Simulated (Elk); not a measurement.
An Elk run on NbRe with settings drawn from a wide range, so not all are converged; totals and levels move with the basis, and no second program has checked them. Method: DFT, LDA (Perdew-Wang), all-electron APW+lo, Dirac cores, scalar-relativistic bands (Elk 11.2.3 with local patches). Elk's input is in atomic units.

Command: `OMP_NUM_THREADS=1 elk` The run took 63 s on 1 thread of Intel(R) Xeon(R) Platinum 8488C (Sapphire Rapids) (shared host), peak memory 0.1 GiB.

```
tasks
  0
  110
  115

xctype
  3

rgkmax
  7.5

gmaxvr
  12

lmaxapw
  12

lmaxo
  8

lmaxi
  3

nrmtscf
  1

nempty
  6

epspot
  1e-07

epsengy
  1e-05

maxscl
  60

swidth
  0.001

stype
  3

lradstp
  4

mixtype
  3

hmaxvr
  6

tforce
  .true.

sppath
  './'

avec
  2.99079482489 -4.24527432719 0.00000000000
  2.99079482489 4.24527432719 0.00000000000
  0.00000000000 0.00000000000 8.50355483694

atoms
  2
  'Nb.in'
  1
  0.000000000000 0.000000000000 0.000000000000   0.000 0.000 0.000
  'Re.in'
  1
  0.500000000000 0.500000000000 0.500000000000   0.000 0.000 0.000

ngridk
  10 10 6
```

Muffin-tin radii in the species files: Re 2.41, Nb 2.24 bohr.

The cell is the one relaxed in the Materials Project (mp-1220322), not relaxed further here; entries there can be hypothetical. The listed cell was then made from it by scaling, straining or moving an atom.

Spin–orbit coupling is left out, though it moves levels of the heavy atoms by tenths of an eV or more.

Q: What does the run give?

A: It converged; total energy -20524.8557 Ha, charge error 0.0007 e; sphere charges Nb1 38.30, Re2 72.82 e; gap none; Nb1 core levels 1s 18769.4, 2s 2622.4, 2p1/2 2408.0, 2p3/2 2312.4, 3s 433.8, 3p1/2 353.0, 3p3/2 337.5, 3d3/2 194.4, 3d5/2 191.5 eV below the Fermi level; 17 SCF iterations.
